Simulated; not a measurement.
Something may be wrong with this calculation of Mg5Se.

input.yaml

```yaml
crystal:
  lattice:
    - [5.420468, -1.720512, 0.0]
    - [5.420468, 1.720512, 0.0]
    - [-2.390487, 0.0, 7.551429]
  atoms:
    - { symbol: Se, position: [0.583233, 0.583233, 0.703526] }
    - { symbol: Mg, position: [0.279588, 0.279588, 0.672988] }
    - { symbol: Mg, position: [0.95013, 0.95013, 0.454399] }
    - { symbol: Mg, position: [0.656875, 0.656875, 0.29167] }
    - { symbol: Mg, position: [0.339645, 0.339645, 0.10467] }
    - { symbol: Mg, position: [0.023862, 0.023862, 0.939414] }
hamiltonian:
  xc: pbesol
  pseudopotentials: { kind: paw }
kpoints:
  mp_grid: { grid: [8, 8, 4] }
scf:
  occupations: { method: fermi_dirac, width: 0.05 }
  max_iter: 100
output:
  forces: true
  stress: true
  eigenvalues: true
relax:
  f_tol: 0.01
  max_steps: 40
  cell: { stress_tol: 0.05 }
magnetization:
  spin_polarized: true
  initial_magnetization: 7
```

Potentials or basis: built-in PAW.

Launch:

```bash
$ dft run input.yaml --threads 2 --pin off --max-ram 5632MiB --backend cpu --events-out ev --progress --plain --runs-dir out
```

Output:

```text
Warning: RAYON_NUM_THREADS=2 ignored (pool sized by the plan → 2); use --threads N
The last accepted step is kept in <dir> (removed where the run ends without a failure and the disk answers)
Engine: dft, x86_64-unknown-linux-gnu
Pseudopotentials: kind: paw
Pseudopotential: Se, paw, valence charge 16, recommended cutoff 420 eV (normal), Se.paw
[... 108 lines left out ...]
the starting moments were not kept: the SCF closed with an absolute magnetisation of 5.7e-6 μB, where they sum to 7 μB in size (6 sites). That is at most 0.1 of that sum. Measured as dr2_m measures the in/out step, that magnetisation stands 9.6e-13 eV from none, at or under the dr2_threshold of 2.8e-8 eV: it is no larger than a step whose dr2_m would equal this threshold.
SCF 5 converged in 7 iterations: F = -14985.791417 eV  dr2 = 1.82e-9
relax step   5: F+E_penalty+E_count = -14985.79141746 eV  Δ(F+E_penalty+E_count) = -2.847e-4 eV  max|allowed force component| = 6.197e-3 eV/Å  Δτ_max = 0.0096 Å  P = +0.015 GPa  Ω = 136.692 Å³  energy of the carried Pulay correction = +1.307e-4 eV  (7 SCF iters, dr2 threshold 2.84e-8 eV, accepted)
Initial wavefunctions: pseudopotential atomic-orbital guess (no wavefunctions were taken with the density)
iter 1 solved again at ethr=8.82e-8 eV; its pass at ethr=3.10e-3 eV (dr2=5.82e-5 eV) is discarded
SCF iter   1: F=—  HF=-14985.791302 eV  |F-HF|=—  |Δ(HF+E_count)|=         —  Δρ=1.72e-5 (↑1.72e-5 ↓1.72e-5)  dr2=5.79e-8  dr2_m=5.70e-12  M=-0.000 μB ∫|m|=0.000 μB  β_m=0.30  ethr=8.82e-8  ⟨swp⟩=3.0  Hψ=50078  notcnv=0
preconditioner: auto → Kerker (q_TF=auto, 2.417 Å⁻¹)  [metal: Δε(μ)=0.036 eV  Ē_g=6.946 eV  σ=0.050 eV  W_gap=0.18  n_scr=28 (ndim 8)  ℏωp=11.9 eV  f_vac=0.000  D(μ)=1.78/eV (n_scr^D=6)]
spin=Collinear: Kerker preconditioning applied to the charge; magnetization (m = ρ↑ − ρ↓) channel mixes plain (no charge-response kernel on spin).
SCF iter   2: F=—  HF=-14985.791289 eV  |F-HF|=—  |Δ(HF+E_count)|=   1.30e-5  Δρ=1.22e-5 (↑1.22e-5 ↓1.22e-5)  dr2=3.39e-8  dr2_m=3.38e-12  M=-0.000 μB ∫|m|=0.000 μB  β_m=0.50  ethr=8.78e-11  ⟨swp⟩=2.1  Hψ=11515  notcnv=0
SCF iter   3: F=—  HF=-14985.791287 eV  |F-HF|=—  |Δ(HF+E_count)|=   1.75e-6  Δρ=3.11e-6 (↑3.11e-6 ↓3.11e-6)  dr2=4.00e-9  dr2_m=5.69e-13  M=-0.000 μB ∫|m|=0.000 μB  β_m=0.62  ethr=5.13e-11  ⟨swp⟩=2.1  Hψ=10608  notcnv=0
SCF iter   4: F=—  HF=-14985.791287 eV  |F-HF|=—  |Δ(HF+E_count)|=   1.13e-7  Δρ=2.26e-7 (↑2.26e-7 ↓2.26e-7)  dr2=3.17e-10  dr2_m=5.99e-14  M=-0.000 μB ∫|m|=0.000 μB  β_m=0.73  ethr=6.06e-12  ⟨swp⟩=2.0  Hψ=7850  notcnv=0
```

Problem. How did it end, and where is the flaw?

Solution. The run was cut off at its time limit. The input holds a flaw that was put in on purpose: an impossible spin (magnetization = spin_polarized True, initial_magnetization 7).

A sound run on the same cell differs in these lines of the main input:
```diff
@@ -20 +19,0 @@
-  max_iter: 100
@@ -29,3 +27,0 @@
-magnetization:
-  spin_polarized: true
-  initial_magnetization: 7
```

Run time: one of the runs behind this, the PBEsol cell relaxation (6 atoms in its input), was stopped at its time limit after 4 min of wall time on 2 threads of Intel Xeon Platinum 8375C (Ice Lake), with a peak memory of 0.91 GiB. The host was shared with other jobs. The program was a development build.
